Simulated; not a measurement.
Method: DFT PBE, scalar-relativistic, plane waves, PAW.

Structure of TaFeP:

```
CELL_PARAMETERS angstrom
6.11506 0.00000 0.00000
0.00000 3.58984 0.00000
0.00000 0.00000 6.93826
ATOMIC_POSITIONS crystal
Ta 0.52196 0.25000 0.67630
Ta 0.02196 0.25000 0.82370
Ta 0.97804 0.75000 0.17630
Ta 0.47804 0.75000 0.32370
Fe 0.35824 0.75000 0.93682
Fe 0.14176 0.25000 0.43682
Fe 0.85824 0.75000 0.56318
Fe 0.64176 0.25000 0.06318
P 0.77714 0.25000 0.38071
P 0.27714 0.25000 0.11929
P 0.22286 0.75000 0.61929
P 0.72286 0.75000 0.88071
```

Cutoff 420 eV; k points 6×10×6 on the computed 12-atom cell (Γ-centred); Gaussian smearing, width 0.10 eV; no spin polarisation.

Levels along Γ–X–S–Y–Γ–Z–U–R–T–Z | X–U | Y–T | S–R, in eV from the Fermi level, sorted by energy at each point. Points in fractions of the primitive reciprocal vectors: Γ (0.000 0.000 0.000), X (0.500 0.000 0.000), S (0.500 0.500 0.000), Y (0.000 0.500 0.000), Z (0.000 0.000 0.500), U (0.500 0.000 0.500), R (0.500 0.500 0.500), T (0.000 0.500 0.500).
| point | k (1/Å, with 2π) | band 66 | band 67 | band 68 | band 69 | band 70 | band 71 | band 72 |
| --- | --- | --- | --- | --- | --- | --- | --- | --- |
| Γ | 0.000 | -0.55 | -0.40 | 0.16 | 0.22 | 0.36 | 0.60 | 1.01 |
| - | 0.103 | -0.60 | -0.32 | 0.04 | 0.17 | 0.54 | 0.61 | 0.93 |
| - | 0.205 | -0.71 | -0.19 | -0.12 | 0.04 | 0.62 | 0.82 | 0.84 |
| - | 0.308 | -0.70 | -0.25 | -0.14 | -0.03 | 0.53 | 0.76 | 0.77 |
| - | 0.411 | -0.71 | -0.35 | -0.30 | 0.15 | 0.39 | 0.63 | 0.64 |
| X | 0.514 | -0.82 | -0.39 | -0.39 | 0.32 | 0.32 | 0.55 | 0.55 |
| - | 0.689 | -0.84 | -0.26 | -0.26 | 0.26 | 0.26 | 0.55 | 0.55 |
| - | 0.864 | -0.75 | -0.24 | -0.24 | 0.26 | 0.26 | 0.62 | 0.62 |
| - | 1.039 | -0.80 | -0.37 | -0.37 | 0.41 | 0.41 | 0.81 | 0.81 |
| - | 1.214 | -0.70 | -0.50 | -0.50 | 0.66 | 0.66 | 0.98 | 0.98 |
| S | 1.389 | -0.60 | -0.60 | -0.60 | 0.91 | 0.91 | 0.91 | 0.91 |
| - | 1.492 | -0.67 | -0.56 | -0.56 | 0.86 | 0.86 | 0.94 | 0.94 |
| - | 1.594 | -0.75 | -0.53 | -0.53 | 0.81 | 0.81 | 0.94 | 0.94 |
| - | 1.697 | -0.82 | -0.51 | -0.51 | 0.75 | 0.75 | 0.94 | 0.94 |
| - | 1.800 | -0.86 | -0.49 | -0.49 | 0.72 | 0.72 | 0.96 | 0.96 |
| Y | 1.903 | -0.87 | -0.48 | -0.48 | 0.72 | 0.72 | 0.97 | 0.97 |
| - | 2.078 | -0.83 | -0.48 | -0.33 | 0.48 | 0.79 | 0.90 | 0.98 |
| - | 2.253 | -0.59 | -0.44 | -0.16 | 0.43 | 0.61 | 0.64 | 0.88 |
| - | 2.428 | -0.63 | -0.59 | 0.02 | 0.35 | 0.54 | 0.70 | 0.75 |
| - | 2.603 | -0.62 | -0.48 | 0.23 | 0.25 | 0.32 | 0.64 | 0.94 |
| Γ | 2.778 | -0.55 | -0.40 | 0.16 | 0.22 | 0.36 | 0.60 | 1.01 |
| - | 2.868 | -0.49 | -0.37 | 0.12 | 0.14 | 0.39 | 0.67 | 0.93 |
| - | 2.959 | -0.32 | -0.32 | -0.01 | 0.03 | 0.42 | 0.68 | 0.93 |
| - | 3.049 | -0.28 | -0.14 | -0.14 | -0.08 | 0.43 | 0.50 | 0.97 |
| - | 3.140 | -0.29 | -0.21 | -0.16 | 0.02 | 0.32 | 0.48 | 0.79 |
| Z | 3.231 | -0.34 | -0.21 | -0.21 | 0.16 | 0.16 | 0.60 | 0.60 |
| - | 3.333 | -0.34 | -0.24 | -0.24 | 0.11 | 0.11 | 0.65 | 0.65 |
| - | 3.436 | -0.33 | -0.32 | -0.32 | -0.02 | -0.02 | 0.76 | 0.76 |
| - | 3.539 | -0.38 | -0.28 | -0.28 | -0.16 | -0.16 | 0.88 | 0.88 |
| - | 3.642 | -0.43 | -0.28 | -0.28 | -0.11 | -0.11 | 1.00 | 1.00 |
| U | 3.744 | -0.45 | -0.32 | -0.32 | -0.01 | -0.01 | 1.05 | 1.05 |
| - | 3.919 | -0.50 | -0.32 | -0.32 | 0.15 | 0.15 | 0.94 | 0.94 |
| - | 4.094 | -0.53 | -0.42 | -0.42 | 0.40 | 0.40 | 0.72 | 0.72 |
| - | 4.269 | -0.55 | -0.55 | -0.55 | 0.44 | 0.44 | 0.66 | 0.66 |
| - | 4.444 | -0.61 | -0.58 | -0.58 | 0.50 | 0.50 | 0.64 | 0.64 |
| R | 4.619 | -0.61 | -0.61 | -0.61 | 0.59 | 0.59 | 0.59 | 0.59 |
| - | 4.722 | -0.66 | -0.63 | -0.63 | 0.55 | 0.55 | 0.63 | 0.63 |
| - | 4.825 | -0.76 | -0.72 | -0.72 | 0.54 | 0.54 | 0.65 | 0.65 |
| - | 4.928 | -0.86 | -0.86 | -0.86 | 0.54 | 0.54 | 0.63 | 0.63 |
| - | 5.030 | -1.04 | -0.93 | -0.93 | 0.56 | 0.56 | 0.60 | 0.60 |
| T | 5.133 | -1.16 | -0.95 | -0.95 | 0.57 | 0.57 | 0.58 | 0.58 |
| - | 5.308 | -1.08 | -0.87 | -0.87 | 0.37 | 0.37 | 0.73 | 0.73 |
| - | 5.483 | -0.93 | -0.70 | -0.70 | 0.26 | 0.26 | 0.88 | 0.88 |
| - | 5.658 | -0.76 | -0.49 | -0.49 | 0.38 | 0.38 | 0.91 | 0.91 |
| - | 5.833 | -0.47 | -0.27 | -0.27 | 0.39 | 0.39 | 0.55 | 0.55 |
| Z | 6.008 | -0.34 | -0.21 | -0.21 | 0.16 | 0.16 | 0.60 | 0.60 |
| X | 6.008 | -0.82 | -0.39 | -0.39 | 0.32 | 0.32 | 0.55 | 0.55 |
| - | 6.099 | -0.79 | -0.38 | -0.38 | 0.27 | 0.27 | 0.63 | 0.63 |
| - | 6.189 | -0.68 | -0.36 | -0.36 | 0.19 | 0.19 | 0.81 | 0.81 |
| - | 6.280 | -0.52 | -0.38 | -0.38 | 0.12 | 0.12 | 0.98 | 0.98 |
| - | 6.371 | -0.42 | -0.38 | -0.38 | 0.04 | 0.04 | 1.11 | 1.11 |
| U | 6.461 | -0.45 | -0.32 | -0.32 | -0.01 | -0.01 | 1.05 | 1.05 |
| Y | 6.461 | -0.87 | -0.48 | -0.48 | 0.72 | 0.72 | 0.97 | 0.97 |
| - | 6.552 | -0.89 | -0.52 | -0.52 | 0.68 | 0.68 | 0.95 | 0.95 |
| - | 6.642 | -0.94 | -0.64 | -0.64 | 0.61 | 0.61 | 0.86 | 0.86 |
| - | 6.733 | -1.02 | -0.78 | -0.78 | 0.56 | 0.56 | 0.75 | 0.75 |
| - | 6.823 | -1.12 | -0.90 | -0.90 | 0.54 | 0.54 | 0.65 | 0.65 |
| T | 6.914 | -1.16 | -0.95 | -0.95 | 0.57 | 0.57 | 0.58 | 0.58 |
| S | 6.914 | -0.60 | -0.60 | -0.60 | 0.91 | 0.91 | 0.91 | 0.91 |
| - | 7.005 | -0.60 | -0.60 | -0.60 | 0.88 | 0.88 | 0.88 | 0.88 |
| - | 7.095 | -0.61 | -0.61 | -0.61 | 0.79 | 0.79 | 0.79 | 0.79 |
| - | 7.186 | -0.61 | -0.61 | -0.61 | 0.69 | 0.69 | 0.69 | 0.69 |
| - | 7.276 | -0.61 | -0.61 | -0.61 | 0.62 | 0.62 | 0.62 | 0.62 |
| R | 7.367 | -0.61 | -0.61 | -0.61 | 0.59 | 0.59 | 0.59 | 0.59 |

Spin-orbit coupling is left out, which matters for the bands of heavy elements.

A ferromagnetic start lost its moments in a first run, so spin was left out; other magnetic orders weren't tried.

Cost: 1 run of about 6.2 core-minutes, on Arm Neoverse V2 (shared hosts).